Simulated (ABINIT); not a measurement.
TiAu:

```
Au Ti
1.0
     2.98648    0.00000    0.00000
    -1.49324    2.58636    0.00000
     0.00000    0.00000    4.55402
Au Ti
1 1
Direct
  0.33333 0.66667 0.50000
  0.00000 0.00000 0.00000
```

Measurements of this composition are mostly on another form, of space group No. 51.

Base run:

```yaml
Program: ABINIT 10.8.3 (patched build)
Functional: r2SCAN
Potentials_or_basis: JTH PAW PBE v2.0
Cutoff: 653 eV
k_mesh: 10 × 10 × 6
Occupations: fermi-dirac, width 0.05 eV
Spin: no spin polarisation
```

Its results: band gap on the k mesh none (metal or under the smearing width); pressure -1.0 GPa.

**Question.** After a change of settings the same cell gave: band gap on the k mesh none (metal or under the smearing width); pressure 2.4 GPa. Which change was it?
A. functional from r2SCAN to RPBE
B. functional from r2SCAN to AM05
C. functional from r2SCAN to SCAN
D. functional from r2SCAN to BLYP

**Answer.** A.

Caveats: the PAW data sets were made with another functional, which shifts forces and pressure a little.

The runs don't all hold the same shells in valence.

Runs at the PBE level aren't shown here.

Time and hardware: 11 timed runs behind this (inputs of 2 atoms) took 80 s to 3.6 min of wall time each (median 90 s), on one thread of Arm Neoverse V1 or Arm Neoverse V2. Of these: RPBE single point, 82 s; BLYP single point, 94 s; SCAN single point, 3.6 min; r2SCAN single point, 3.6 min. Each time covers all that its run computed. The hosts were shared with other jobs.
